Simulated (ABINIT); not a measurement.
LaN:

```xyz
4
Lattice="4.4585 0.0000 0.0000 0.0000 4.4585 0.0000 0.0000 0.0000 3.7561" Properties=species:S:1:pos:R:3 pbc="T T T"
La    0.0000    2.2292    2.7739
La    2.2292    0.0000    0.9822
N     0.0000    0.0000    0.0000
N     2.2292    2.2292    0.0000
```

The cell comes from a database or a generator and needn't be the stable form of this composition.

* Program: ABINIT 10.8.3 (patched build)
* Task: relaxation of cell and atoms
* Functional: LDA
* Potentials or basis: JTH PAW LDA v2.0
* Cutoff: 707 eV
* k mesh: 4 × 4 × 5
* Occupations: fermi-dirac, width 0.05 eV
* Spin: no spin polarisation

At the start: pressure -5.9 GPa; volume 18.67 Å³/atom.

Question: How do energy, volume and symmetry change on relaxing?

Answer: Over 11 steps the energy falls by 30.2 meV/atom and the volume is 16.92 Å³/atom (-9.3 %); space group P4/nmm (No. 129, to 0.05 Å).

Step by step:
```tsv
step	energy change (eV)	largest force (eV/Å)	pressure (GPa)	volume (Å³)
1	0.0000	0.1704	-5.93	74.66
2	-0.0422	0.0655	-3.87	73.32
3	-0.0728	0.4649	-0.02	70.93
4	-0.0773	0.4431	0.06	70.71
5	-0.1140	0.0680	0.42	67.74
6	-0.1159	0.0690	-0.06	68.07
7	-0.1187	0.0555	-0.43	68.19
8	-0.1203	0.0246	-0.35	67.96
9	-0.1206	0.0047	-0.09	67.75
10	-0.1206	0.0000	-0.01	67.70
11	-0.1206	0.0000	0.00	67.70
```

Final structure:
```xyz
4
Lattice="4.3641 0.0000 0.0000 0.0000 4.3641 0.0000 0.0000 0.0000 3.5544" Properties=species:S:1:pos:R:3 pbc="T T T"
La    0.0000    2.1821    2.5420
La    2.1821    0.0000    1.0125
N     0.0000    0.0000    0.0000
N     2.1821    2.1821    0.0000
```

A run of the LDA cell relaxation behind this (4 atoms in its input) took 3.4 min on 4 MPI ranks of Arm Neoverse V2. Command: `mpirun --bind-to none -np 4 abinit run.abi > log 2>&1`. The host was shared with other jobs, which can slow a run.
